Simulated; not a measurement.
**Does KCaF3 in Pm-3m form from CaF2 and KF?**

Plane-wave DFT with scalar-relativistic PAW potentials, cutoff 420 eV, Γ-centred meshes chosen by cell and gap, Gaussian smearing with energies taken to zero width. Every cell was relaxed (cell and atoms) in a run of its own, within the symmetry of its start. Functional: PBEsol.

The ternary relaxed to Pm-3m, 5 atoms in the computed cell, a = 4.407 Å; sites (symmetry × multiplicity) K m-3m × 1, Ca m-3m × 1, F 4/mm.m × 3.

Total energies hold large constants for each element; a whole number of eV per atom of each element is taken off below, which cancels in a balanced reaction.

| compound | lowest structure computed | structures tried | V (Å³/atom) | gap on mesh (eV) | E (eV per formula unit, common shift removed) |
| --- | --- | --- | --- | --- | --- |
| KCaF3 | Pm-3m | 1 | 17.12 | 6.26 | -15.8680 |
| CaF2 | Fm-3m | 1 | 13.27 | 7.25 | -10.8874 |
| KF | Fm-3m | 1 | 18.70 | 6.15 | -5.1057 |

Problem. Balance the reaction and work out its energy at 0 K.

Solution. The balance is CaF2 + KF → KCaF3. ΔE = 0.125 eV per formula unit, 25 meV/atom, and the volume changes by 10.9 %. This form of the ternary lies above these binaries, so at 0 K it is at best metastable, by at least this much: a few tens of meV per atom are within reach of entropy at synthesis temperatures (k_BT is 86 meV at 1000 K), though mixing entropy favours a disordered solid solution, not this ordered cell. Against the elements it is bound by 3.44 eV/atom, 137 times the size of this reaction energy: the binaries together are bound more strongly still, and stability is decided by the small difference. A lower form of a binary that wasn't tried would raise the value, and a lower form of the ternary would lower it.

Cost: 6 timed runs behind this took 0.71 to 13 s of wall time each (median 3.9 s), on 1 to 4 threads of various Arm Neoverse and Intel Xeon processors (where recorded). Launch command of the longest: `dft run input.yaml --threads 1 --pin off --max-ram 1228MiB --backend cpu --events-out ev --progress --plain --runs-dir out`. Some hosts were shared with other jobs. The program was a development build.
